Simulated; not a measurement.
# Ni: predicting SCF behaviour

We look at Ni: a measured crystal structure (space group Fm-3m), with 1 atom per cell. Source: COD entry 2100649; it may be a high-temperature, high-pressure or metastable form.

```
Ni
1.0
     0.00000    1.75970    1.75970
     1.75970    0.00000    1.75970
     1.75970    1.75970    0.00000
Ni
1
Direct
  0.00000 0.00000 0.00000
```

Site labels below count the atoms in this order, from 1.

Computed with DFT, r2SCAN, PAW, plane waves, scalar-relativistic (development build ahead of 0.2.0).

```
Plane-wave cutoff : 500 eV
k-point mesh      : 14×14×14 (Γ-centred)
Occupations       : Fermi–Dirac smearing, 0.1 eV
Valence electrons : 18
Spin              : collinear, starting moments Ni1 2.00 μB
```

Moments by site are taken inside atomic spheres; the rest lies between them.

The starting density is a sum of atomic densities. β is the mixing step of the charge; the magnetisation has a step of its own, which the program sets unless it is named.

r2SCAN tends to overstate moments and magnetic energies in itinerant metals. With one magnetic atom in the cell its copies can only be parallel; orders in a larger cell may lie lower. Only one magnetic start was run, with no search, so the state need not be the lowest.

Default run: converged in 14 iterations, spin-polarised, site moments Ni1 0.82 μB, total 0.75 μB per cell, no gap on the k-mesh. The search for lower states is off, and runs that name a mixer don't switch to direct minimisation.

Question: What happens with Broyden, β 0.1, history 4, no preconditioner (limit 70 iterations)?

Answer: Converged in 22 iterations: the same free energy.

Question: Change to iteration limit 8. Does it converge, and to what?

Answer: Not converged after 8 iterations. The run is cut off after 8 iterations, too early to settle (residual 1.0e+00 eV at the start, 1.1e-05 eV at the end).

Question: What happens with MSR1 mixing, preconditioner LDOS (limit 70 iterations)?

Answer: Converged in 10 iterations: the same free energy.

Question: What happens with iteration limit 10?

Answer: Not converged after 10 iterations. The run is cut off after 10 iterations, too early to settle (residual 1.0e+00 eV at the start, 1.7e-06 eV at the end).

Question: Rank these settings by the iterations they needed, fewest first.
A. direct minimisation
B. Broyden, β 0.1, history 4, no preconditioner
C. Anderson, β 1.0, history 8, no preconditioner
D. MSR1 mixing, preconditioner LDOS
E. Anderson, β 0.2, history 12, no preconditioner

Answer: D (10), C (14), E (15), A (18), B (22).

The run was started with:
```sh
dft run input.yaml --threads 2 --pin off --max-ram 5120MiB --backend cpu --events-out ev --progress --plain --runs-dir out
```

Machine: 2 threads of Arm Neoverse N1 (shared host).

Question: Estimate the wall time and peak memory of the default run on this machine.

Answer: 8.6 s, 0.37 GiB (14 iterations, 104 k-points after symmetry).
